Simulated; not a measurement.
Relaxed lattice of Ti2Co against the functional

Method: plane-wave DFT with PAW (420 eV, 500 eV for r²SCAN). Each run relaxes cell and atoms to zero pressure from this start:

```
Ti Co
1.0
     0.00000    3.36500    3.36500
     3.36500    0.00000    3.36500
     3.36500    3.36500    0.00000
Ti Co
4 2
Direct
  0.12500 0.12500 0.12500
  0.62500 0.12500 0.12500
  0.12500 0.12500 0.62500
  0.12500 0.62500 0.12500
  0.50000 0.50000 0.50000
  0.75000 0.75000 0.75000
```

| Item | Value |
| --- | --- |
| Γ-centred k-mesh | 10×10×10 |
| occupation rule | Gaussian smearing, 0.1 eV |
| list of starting moments (μB, in atom order) | 0 0 0 0 0.64 0.64 |
| check for lower electronic states after the SCF | on |

Lengths are those of the conventional cell, space group Fd-3m.

Question: Order by relaxed volume, smallest first.
A. PBE
B. LDA
C. PBEsol
D. r2SCAN

Answer: B (13.49 Å³/atom), C (14.16 Å³/atom), A (14.99 Å³/atom), D (15.10 Å³/atom).

```
functional a (Å) volume (Å³/atom) gap on mesh (eV)
       LDA  6.866             13.49             metal
    PBEsol  6.979             14.16             metal
       PBE  7.112             14.99             metal
    r2SCAN  7.129             15.10             metal
```

Cost: 4 runs of about 20 core-minutes in all, on Intel Xeon Processor @ 2.70GHz (shared hosts).